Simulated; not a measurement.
Ga$_{2}$Au: what symmetry allows forces and stress to be

```yaml
crystal:
  lattice:
    - [0.12126, 3.14263, 3.10477]
    - [3.22603, 0.00000, 3.22603]
    - [3.10477, 3.14263, 0.12126]
  atoms:
    - { symbol: Ga, position: [0.26174, 0.24073, 0.26174] }
    - { symbol: Ga, position: [0.73826, 0.76420, 0.73826] }
    - { symbol: Au, position: [0.00000, 0.99506, 0.00000] }
```

The calculation used an electronic-structure code, DFT PBEsol, scalar-relativistic, plane waves, PAW.

Plane waves to 420 eV, a k mesh through Γ of 10×10×10 on the computed 3-atom cell and Gaussian smearing (0.10 eV); no spin polarisation.

This distorted cell has space group Imm2, with 4 operations.

Without a calculation: in which directions can each atom feel a force?

A force must be left unchanged by every operation that keeps its atom in place, so it lies in the space that those operations leave fixed. Atoms that the group maps onto each other feel forces of one size.
| atom | site symmetry | operations at the site | equivalent to atom | allowed force (Cartesian) |
| --- | --- | --- | --- | --- |
| Ga1 | m.. | 2 | 1 | in the plane normal to (0.71, 0.00, -0.71) |
| Ga2 | m.. | 2 | 1 | in the plane normal to (0.71, 0.00, -0.71) |
| Au3 | mm2 | 4 | 3 | along (0.71, 0.00, 0.71) |

That leaves 3 independent force components of 9, tied by 1 condition that the forces sum to zero, so 2 remain. A relaxation in this cell that keeps the symmetry moves the atoms in these directions alone.

And the stress tensor?

It must be invariant under the point group, which leaves 3 independent components: yz, xy vanish; xx = zz.

Do the computed values obey this?

Yes. Forces (eV/Å):
```
Ga1 -0.019 -0.568 -0.019
Ga2 -0.019  0.568 -0.019
Au3  0.037  0.000  0.037
```

Stress (GPa, compression positive, xx yy zz yz xz xy): -3.72 -3.63 -3.72 0.00 -4.75 0.00. The program imposes the same operations on density, forces and stress, so this confirms the analysis and is no independent test of the calculation.

Spin–orbit coupling is left out, which can shift energies with elements as heavy as these.

Timing: the PBEsol single point behind this (3 atoms in its input) took 23 s (wall time) on one thread (processor not recorded). Launch command: `dft run input.yaml --threads 1 --pin off --max-ram 1331MiB --backend cpu --events-out ev --progress --plain --runs-dir out`. The program was a development build.
